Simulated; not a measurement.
## GaN: generalised stacking fault

The calculation used DFT PBE, scalar-relativistic, plane waves, PAW. Settings: plane waves to 420 eV, k-mesh 13×13×3 (Γ-centred), Gaussian smearing 0.05 eV. No spin polarisation. Energies are free energies at this smearing, counted from the undisturbed cell; pressure is positive in compression.

The starting cell (relaxed at this level; this rock-salt form isn't the usual structure):

```
CELL_PARAMETERS angstrom
2.13413 -2.13413 0.00000
2.13413 0.00000 -2.13413
8.53652 8.53652 8.53652
ATOMIC_POSITIONS crystal
Ga 0.00000 0.00000 0.37500
Ga 0.33333 0.33333 0.20833
Ga 0.66667 0.66667 0.54167
Ga 0.00000 0.00000 0.87500
Ga 0.33333 0.33333 0.70833
Ga 0.66667 0.66667 0.04167
N 0.66667 0.66667 0.29167
N 0.00000 0.00000 0.12500
N 0.33333 0.33333 0.45833
N 0.66667 0.66667 0.79167
N 0.00000 0.00000 0.62500
N 0.33333 0.33333 0.95833
```

The cut lies on the cell's a–b face, a (1 1 1) plane (indices in the standard cell, whose axes needn't be the Cartesian ones shown) of area 7.89 Å², between layers 1.23 Å apart. Vector c is tilted by f times 1·a + 0·b (length 3.018 Å) with the atoms' Cartesian places fixed: one unrelaxed fault a cell.

```
     f  γ (mJ/m²)
0.0000          0
0.1000        226
0.2000       1098
0.4000       4832
```

Predict the shear traction, the slope of γ along the slip (GPa) at each point.

| f | shear traction, the slope of γ along the slip (GPa) |
| --- | --- |
| 0.0000 | 0.0 |
| 0.1000 | 16.3 |
| 0.2000 | 43.1 |
| 0.4000 | 57.1 |

Cost: 4 runs of about 11 core-minutes in all, on Arm Neoverse V1 (shared hosts).